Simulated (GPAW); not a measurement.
# Nb (Im-3m) in GPAW: notebook

One crystal, Nb, is run at these levels: BEEF-vdW, PBE, LDA, OLYP, optPBE-vdW; tasks: equation of state, band structure.

Everything below comes from runs of GPAW 26.7.0. Logs are shortened: lines on timing, memory, paths and dates and some standing lists are left out, and cuts for length are marked. The log counts tension as positive stress, the text compression.

**Measured values to compare with.**

“Pressure effects on the electronic structure and superconductivity of (TaNb)0.67(HfZrTi)0.33 high entropy alloy”, 2019, arxiv:1910.08312 quotes, for a bulk crystal of Nb: bulk modulus 169 GPa.

How close the calculation comes is told below.

### Step 1. The crystal as given

It takes space group Im-3m (No. 229, cubic). Conventional cell: a = 3.328 Å, b = 3.328 Å, c = 3.328 Å, α = 90.00°, β = 90.00°, γ = 90.00°. Nb (site symmetry m-3m) is surrounded by 8 Nb at 2.88 Å.

### Step 2. Equation of state, BEEF-vdW

run.py reads:

```python
from ase.eos import EquationOfState
from ase.io import Trajectory, read
from ase.units import GPa
from gpaw import GPAW, PW

atoms = read('Nb.cif')

traj = Trajectory('eos.traj', 'w')
volumes, energies = [], []
for x in [0.94, 0.96, 0.98, 1.0, 1.02, 1.04, 1.06]:
    a = atoms.copy()
    a.set_cell(atoms.cell * x**(1 / 3), scale_atoms=True)
    calc = GPAW(mode=PW(600),
                xc={'name': 'BEEF-vdW', 'backend': 'libvdwxc'},
                kpts={'size': (11, 11, 11), 'gamma': True},
                occupations={'name': 'fermi-dirac', 'width': 0.05},
                nbands=15,
                convergence={'density': 1e-05, 'energy': 1e-05},
                maxiter=150,
                txt=f'eos-{x:.2f}.txt')
    a.calc = calc
    energies.append(a.get_potential_energy(force_consistent=True))
    volumes.append(a.get_volume())
    calc.write(f'eos-{x:.2f}.gpw')
    traj.write(a)
    print(f'{x:.2f} {volumes[-1]:10.4f} A^3 {energies[-1]:14.6f} eV', flush=True)

v0, e0, B = EquationOfState(volumes, energies, eos='birchmurnaghan').fit()
print(f'V0 = {v0:.4f} A^3, E0 = {e0:.6f} eV, B0 = {B / GPa:.2f} GPa')
```

Nb.cif reads:

```cif
data_Nb
_cell_length_a 2.88204594
_cell_length_b 2.88204594
_cell_length_c 2.88204594
_cell_angle_alpha 109.47122063
_cell_angle_beta 109.47122063
_cell_angle_gamma 109.47122063
_space_group_name_H-M_alt 'P1'
_space_group_name_Hall 'P 1'
_space_group_IT_number 1
loop_
_space_group_symop_operation_xyz
'x,y,z'
loop_
_atom_site_label
_atom_site_type_symbol
_atom_site_symmetry_multiplicity
_atom_site_Wyckoff_symbol
_atom_site_fract_x
_atom_site_fract_y
_atom_site_fract_z
_atom_site_occupancy
Nb1 Nb 1 a 0.0000000000 0.0000000000 0.0000000000 1
```

Potentials or basis: GPAW PAW data sets (gpaw-data 1.2.1), pw.

Started as:

```bash
OMP_NUM_THREADS=1 python run.py
```

Output:

```text
__  _  _
 | _ |_)|_||  |
 |__||  | ||/\| - 26.7.0

Input parameters:
  mode=PW(ecut=600.0),
  convergence={'density': 1e-05, 'energy': 1e-05},
  kpts=MonkhorstPack(size=(11, 11, 11), gamma=True),
  maxiter=150,
  nbands=15,
  occupations=Occupations(name='fermi-dirac', width=0.05),
  xc=XC(name='BEEF-vdW', backend='libvdwxc')

Diagonalizing LCAO Hamiltonian
Converting LCAO to pw mode

       Nb

Atoms  # Å, Bohr magnetons
|   | symbol |        x |        y |        z |    initial magnetic moments |
|---|--------|----------|----------|----------|-----------------------------|
| 0 |     Nb | 0.000000 | 0.000000 | 0.000000 | ( 0.0000,  0.0000,  0.0000) |

Unit cell  # Å
| periodic |         x |         y |        z |  lengths |     angles |
|----------|-----------|-----------|----------|----------|------------|
|      yes |  2.823212 |  0.000000 | 0.000000 | 2.823212 | 109.471221 |
|      yes | -0.941071 |  2.661750 | 0.000000 | 2.823212 | 109.471221 |
|      yes | -0.941071 | -1.330875 | 2.305143 | 2.823212 | 109.471221 |

Number of symmetries: 48
Symmetry operations  # r_c * U_cc + t_c -> r_c
|    | kind |            matrix            |
|----|------|------------------------------|
|  0 |  σ   |  1, 1, 1,  0, 0,-1,  0,-1, 0 |
|  1 |  C4  |  1, 1, 1,  0, 0,-1, -1, 0, 0 |
|  2 |  C2  |  1, 1, 1,  0,-1, 0,  0, 0,-1 |
|  3 |  S6  |  1, 1, 1,  0,-1, 0, -1, 0, 0 |
|  4 |  S6  |  1, 1, 1, -1, 0, 0,  0, 0,-1 |
|  5 |  C4  |  1, 1, 1, -1, 0, 0,  0,-1, 0 |
|  6 |  E   |  1, 0, 0,  0, 1, 0,  0, 0, 1 |
|  7 |  σ   |  1, 0, 0,  0, 1, 0, -1,-1,-1 |
|  8 |  σ   |  1, 0, 0,  0, 0, 1,  0, 1, 0 |
|  9 |  C3  |  1, 0, 0,  0, 0, 1, -1,-1,-1 |
| 10 |  C3  |  1, 0, 0, -1,-1,-1,  0, 1, 0 |
| 11 |  σ   |  1, 0, 0, -1,-1,-1,  0, 0, 1 |
| 12 |  σ   |  0, 1, 0,  1, 0, 0,  0, 0, 1 |
| 13 |  C2  |  0, 1, 0,  1, 0, 0, -1,-1,-1 |
| 14 |  C3  |  0, 1, 0,  0, 0, 1,  1, 0, 0 |
| 15 |  S4  |  0, 1, 0,  0, 0, 1, -1,-1,-1 |
| 16 |  S4  |  0, 1, 0, -1,-1,-1,  1, 0, 0 |
| 17 |  C3  |  0, 1, 0, -1,-1,-1,  0, 0, 1 |
| 18 |  C3  |  0, 0, 1,  1, 0, 0,  0, 1, 0 |
| 19 |  S4  |  0, 0, 1,  1, 0, 0, -1,-1,-1 |
| 20 |  σ   |  0, 0, 1,  0, 1, 0,  1, 0, 0 |
| 21 |  C3  |  0, 0, 1,  0, 1, 0, -1,-1,-1 |
| 22 |  C2  |  0, 0, 1, -1,-1,-1,  1, 0, 0 |
| 23 |  S4  |  0, 0, 1, -1,-1,-1,  0, 1, 0 |
| 24 |  C4  |  0, 0,-1,  1, 1, 1,  0,-1, 0 |
| 25 |  σ   |  0, 0,-1,  1, 1, 1, -1, 0, 0 |
| 26 |  S6  |  0, 0,-1,  0,-1, 0,  1, 1, 1 |
| 27 |  C2  |  0, 0,-1,  0,-1, 0, -1, 0, 0 |
| 28 |  C4  |  0, 0,-1, -1, 0, 0,  1, 1, 1 |
| 29 |  S6  |  0, 0,-1, -1, 0, 0,  0,-1, 0 |
| 30 |  S6  |  0,-1, 0,  1, 1, 1,  0, 0,-1 |
| 31 |  C4  |  0,-1, 0,  1, 1, 1, -1, 0, 0 |
| 32 |  C4  |  0,-1, 0,  0, 0,-1,  1, 1, 1 |
| 33 |  S6  |  0,-1, 0,  0, 0,-1, -1, 0, 0 |
| 34 |  σ   |  0,-1, 0, -1, 0, 0,  1, 1, 1 |
| 35 |  C2  |  0,-1, 0, -1, 0, 0,  0, 0,-1 |
| 36 |  C2  | -1, 0, 0,  1, 1, 1,  0, 0,-1 |
| 37 |  S6  | -1, 0, 0,  1, 1, 1,  0,-1, 0 |
| 38 |  S6  | -1, 0, 0,  0, 0,-1,  1, 1, 1 |
| 39 |  C2  | -1, 0, 0,  0, 0,-1,  0,-1, 0 |
| 40 |  C2  | -1, 0, 0,  0,-1, 0,  1, 1, 1 |
| 41 |  i   | -1, 0, 0,  0,-1, 0,  0, 0,-1 |
| 42 |  S4  | -1,-1,-1,  1, 0, 0,  0, 1, 0 |
| 43 |  C3  | -1,-1,-1,  1, 0, 0,  0, 0, 1 |
| 44 |  C3  | -1,-1,-1,  0, 1, 0,  1, 0, 0 |
| 45 |  σ   | -1,-1,-1,  0, 1, 0,  0, 0, 1 |
| 46 |  S4  | -1,-1,-1,  0, 0, 1,  1, 0, 0 |
| 47 |  C2  | -1,-1,-1,  0, 0, 1,  0, 1, 0 |

BZ-sampling:
  Number of BZ points: 1331
  Number of IBZ points: 56

  Monkhorst-Pack size: [11, 11, 11]
  Monkhorst-Pack shift: [0, 0, 0]

K-points  # in reciprocal-cell coordinates
|     |                                coordinates |     weight |
|-----|--------------------------------------------|------------|
|   0 | (  0.00000000,   0.00000000,   0.00000000) | 0.00075131 |
|   1 | (  0.09090909,   0.00000000,   0.00000000) | 0.00901578 |
|   2 | (  0.09090909,   0.09090909,  -0.09090909) | 0.00450789 |
|   3 | (  0.18181818,   0.00000000,  -0.09090909) | 0.01803156 |
|   4 | (  0.18181818,   0.00000000,   0.00000000) | 0.00901578 |
|   5 | (  0.18181818,   0.09090909,  -0.09090909) | 0.01803156 |
|   6 | (  0.18181818,   0.18181818,  -0.18181818) | 0.00450789 |
|   7 | (  0.27272727,  -0.09090909,  -0.09090909) | 0.00601052 |
|   8 | (  0.27272727,   0.00000000,  -0.09090909) | 0.03606311 |
|   9 | (  0.27272727,   0.00000000,   0.00000000) | 0.00901578 |
| ... |                                            |            |
|  55 | (  0.45454545,   0.45454545,   0.45454545) | 0.00601052 |

Plane wave coefficients: 603
Cutoff: 600.0 eV

Spin-components: 1 (collinear spins)
Bands:           15
Projectors:      6
Spin-degeneracy: 2
Datatype:        complex128

Parallelization:
  kpt:    1
  domain: 1
  band:   1

Density:
  Valence electrons: 13.0
  Components: 1
  Grid points: [16 16 16]
  Charge: 0.0  # |e|

Potential:
  Grid points: [16 16 16]

species:
  Nb:
    name:    Niobium
    Z:       41.0
    valence: 13
    core:    28
    charge:  0.0  # [|e|]
    compensation charges:
      type: gauss
      rc: 0.40  # [Å]
      lmax: 2
    cutoffs:
      filter: 2.35  # [Å]
      core: 1.51  # [Å]
    projectors
    | kind |    occ | energy [eV] | rcut [Å] |
    |------|--------|-------------|----------|
    |   4s |  2.000 |     -58.361 |    1.323 |
    |   5s |  1.000 |      -3.980 |    1.323 |
    |   4p |  6.000 |     -34.526 |    1.323 |
    |   5p |  0.000 |      -1.111 |    1.323 |
    |   4d |  4.000 |      -3.041 |    1.244 |
    |    d |        |      24.171 |    1.244 |

    Using partial waves for Nb as LCAO basis

Reference energy: -103906.147789  # eV

eigensolver:
  PPCG
  Converge bands: occupied
  niter=2

density mixing:
  MSR1-Mixer
  Pratt-step length: 0.05
  Maximum mixing coefficient: 0.75
  Old densities: 10
  SVD Regularization: 0.005
  Good broyden scale: 1.0
  Trust region scale: 1.0
  Backstep threshold: 4.0
  History deletion threshold: 6.0
  Fourier metric: weight=20.0, sigma=0.015

occupation numbers:
  Fermi-Dirac:
    width: 0.0500  # eV

poisson solver:
  ecut: 4800.0  # eV

xc functional:
  name: vdW-BEEF with libvdwxc
  Mode: serial
  Semilocal: BEEVDW with 2 nearest neighbor stencil
  Corresponding non-local functional: vdW-DF2
  Local blocksize: 32 x 32 x 32
  PAW datasets: PBE

convergence criteria:
[... 6 lines left out ...]
|iter     | |      energy | eigst |  dens |
|---------|-|-------------|-------|-------|
|iter:   1| | -128.719042 | -0.19 |       |
|iter:   2| | -128.655408 | -2.73 | -1.09 |
|iter:   3| | -128.345179 | -1.70 | -1.12 |
|iter:   4| | -128.348338 | -2.95 | -1.78 |
|iter:   5| | -128.350532 | -3.67 | -2.12 |
|iter:   6| | -128.350538 | -5.55 | -3.37 |
|iter:   7| | -128.350541c| -6.52 | -3.82 |
|iter:   8| | -128.350540c| -7.71c| -5.00 |
|iter:   9| | -128.350541c| -8.59c| -5.85c|

Converged in 9 steps
Energy contributions relative to reference atoms: (reference = -103906.147789)

Energy contributions:
  Kinetic:          18.894197
  Coulomb:         -21.594681
  Zero:             -0.042484
  External:          0.000000
  Xc:             -125.599700
  Entropy:          -0.015745
  Spinorbit:         0.000000
  ----------------------------
  Free energy:    -128.358413
  Extrapolated:   -128.350541

dipole moment: (-3.419515, -4.835924, -8.376066)  # |e|*Ang

Fermi level: 11.601
Eigenvalues  # (at kpt = [0.000, 0.000, 0.000])
| band index |      eig [eV] | occ [0-2] |
|------------|---------------|-----------|
|          0 |       -42.975 |     2.000 |
|          1 |       -18.221 |     2.000 |
|          2 |       -18.221 |     2.000 |
|          3 |       -18.221 |     2.000 |
|          4 |         5.750 |     2.000 |
|          5 |        11.993 |     0.001 |
|          6 |        11.993 |     0.001 |
|          7 |        11.993 |     0.001 |
|          8 |        14.980 |     0.000 |
|          9 |        14.980 |     0.000 |
|         10 |        26.181 |     0.000 |
|         11 |        26.181 |     0.000 |
|         12 |        26.181 |     0.000 |
|        ... |               |           |
|         14 |        37.025 |     0.000 |

No gap
No difference between direct/indirect transitions
# Writing to eos-0.94.gpw (mode='')
```

Run time: 83 s. Hardware: 1 thread of Arm Neoverse V1, shared host; peak memory 0.21 GiB.

Results:

```yaml
Equilibrium_volume: 18.32 Å³/atom
Bulk_modulus: 173 GPa
Pressure_derivative_of_the_bulk_modulus: 3.7
```

Energy against volume, from the lowest point:
```csv
volume (Å³/atom),energy (meV/atom)
17.322,31.76
17.691,12.04
18.060,1.76
18.428,0.00
18.797,6.02
19.165,19.13
19.534,38.67
```

Caveat: the PAW data sets were made with another functional, which shifts forces and pressure a little.

### Step 3. Equation of state, PBE

run.py reads:

```python
from ase.eos import EquationOfState
from ase.io import Trajectory
from ase.spacegroup import crystal
from ase.units import GPa
from gpaw import GPAW, PW

# Nb 2a
atoms = crystal(['Nb'],
                basis=[[0.0, 0.0, 0.0]],
                spacegroup=229, setting=1,  # Im-3m
                cellpar=[3.3279, 3.3279, 3.3279, 90.0, 90.0, 90.0],
                primitive_cell=True)

traj = Trajectory('eos.traj', 'w')
volumes, energies = [], []
for x in [0.94, 0.96, 0.98, 1.0, 1.02, 1.04, 1.06]:
    a = atoms.copy()
    a.set_cell(atoms.cell * x**(1 / 3), scale_atoms=True)
    calc = GPAW(mode=PW(600),
                xc='PBE',
                kpts={'size': (11, 11, 11), 'gamma': True},
                occupations={'name': 'fermi-dirac', 'width': 0.05},
                setups={'Nb': '5'},
                nbands=-9,
                convergence={'density': 1e-05, 'energy': 1e-05},
                maxiter=150,
                txt=f'eos-{x:.2f}.txt')
    a.calc = calc
    energies.append(a.get_potential_energy(force_consistent=True))
    volumes.append(a.get_volume())
    p = -a.get_stress()[:3].mean() / GPa
    calc.write(f'eos-{x:.2f}.gpw')
    traj.write(a)
    print(f'{x:.2f} {volumes[-1]:10.4f} A^3 {energies[-1]:14.6f} eV {p:9.3f} GPa', flush=True)

v0, e0, B = EquationOfState(volumes, energies, eos='birchmurnaghan').fit()
print(f'V0 = {v0:.4f} A^3, E0 = {e0:.6f} eV, B0 = {B / GPa:.2f} GPa')
```

Potentials or basis: GPAW PAW data sets (gpaw-data 1.2.1), other valence, pw.

Started as:

```bash
OMP_NUM_THREADS=1 python run.py
```

Run time: 83 s. Hardware: 1 thread of Arm Neoverse V1, shared host; peak memory 0.19 GiB.

It converged, with:

```yaml
Equilibrium_volume: 18.30 Å³/atom
Bulk_modulus: 176 GPa
Pressure_derivative_of_the_bulk_modulus: 3.5
```

Energy against volume, from the lowest point:
| volume (Å³/atom) | energy (meV/atom) |
| --- | --- |
| 17.322 | 30.58 |
| 17.691 | 11.19 |
| 18.060 | 1.25 |
| 18.428 | 0.00 |
| 18.797 | 6.68 |
| 19.165 | 20.59 |
| 19.534 | 41.06 |

### Step 4. Band structure, LDA, non-collinear spin, zero start, spin-orbit coupling

run.py reads:

```python
from ase.dft.bandgap import bandgap
from ase.io import read, write
from gpaw import GPAW, PW

atoms = read('Nb.cif')

calc = GPAW(mode=PW(600),
            xc='LDA',
            kpts={'size': (5, 5, 5), 'gamma': True},
            occupations={'name': 'fermi-dirac', 'width': 0.05},
            magmoms=[[0.0, 0.0, 0.0]],
            soc=True,
            symmetry='off',
            nbands=26,
            convergence={'density': 1e-05, 'energy': 1e-05},
            maxiter=150,
            txt='gpaw.txt')
atoms.calc = calc
energy = atoms.get_potential_energy()
forces = atoms.get_forces()
calc.write('gs.gpw')
write('result.traj', atoms)
print(f'Energy: {energy:.6f} eV')
print('Forces (eV/A):')
print(forces.round(4))
print('Moments:')
print(calc.get_non_collinear_magnetic_moments().round(3))
print('Fermi level:', round(calc.get_fermi_level(), 4), 'eV')
print(f'Gap: {bandgap(calc)[0]:.4f} eV, direct: {bandgap(calc, direct=True)[0]:.4f} eV')

path = atoms.cell.bandpath('GHNGPH,PN', npoints=100, eps=1e-4)
bs_calc = calc.fixed_density(kpts=path, symmetry='off', nbands=42,
                             convergence={'bands': 'CBM+6.0', 'eigenstates': 1e-6}, txt='bands.txt')
bs = bs_calc.band_structure()
bs.write('bs.json')
print(f'Gap on the path: {bandgap(bs_calc)[0]:.4f} eV')
```

Nb.cif is that of step 2.

Potentials or basis: the program's PAW data sets (release 1.2.1) made for this functional, pw.

Started as:

```bash
OMP_NUM_THREADS=1 python run.py
```

It took 7.4 min on 1 thread of Intel Xeon Platinum 8488C (Sapphire Rapids), shared host; peak memory 0.46 GiB.

The run converged. Its results:

```
Free energy             : -11.4402 eV
Band gap along the path : none (metal or under the smearing width)
Net moment              : 0.00 μB per cell
```

Levels at the corners of the path, in eV from the Fermi level:
| point | band 9 | band 10 | band 11 | band 12 | band 13 | band 14 | band 15 | band 16 |
| --- | --- | --- | --- | --- | --- | --- | --- | --- |
| Γ | -6.00 | -6.00 | 0.23 | 0.23 | 0.23 | 0.23 | 0.34 | 0.34 |
| H | -3.70 | -3.70 | -3.70 | -3.70 | 5.33 | 5.33 | 5.33 | 5.33 |
| N | -3.73 | -3.73 | -1.69 | -1.69 | 2.08 | 2.08 | 3.09 | 3.09 |
| Γ | -6.00 | -6.00 | 0.23 | 0.23 | 0.23 | 0.23 | 0.34 | 0.34 |
| P | -1.28 | -1.28 | -1.12 | -1.12 | -1.12 | -1.12 | 3.88 | 3.88 |
| H | -3.70 | -3.70 | -3.70 | -3.70 | 5.33 | 5.33 | 5.33 | 5.33 |
| P | -1.28 | -1.28 | -1.12 | -1.12 | -1.12 | -1.12 | 3.88 | 3.88 |
| N | -3.73 | -3.73 | -1.69 | -1.69 | 2.08 | 2.08 | 3.09 | 3.09 |

Moments on the atoms (μB; x, y, z):
```
Nb  0.00 0.00 0.00
```

Caveat: the k mesh is coarse (spacing up to 0.53 Å⁻¹), so the values aren't converged; this program's spin-orbit splittings come out too wide for heavy elements.

(Continued in part 2 of 2.)
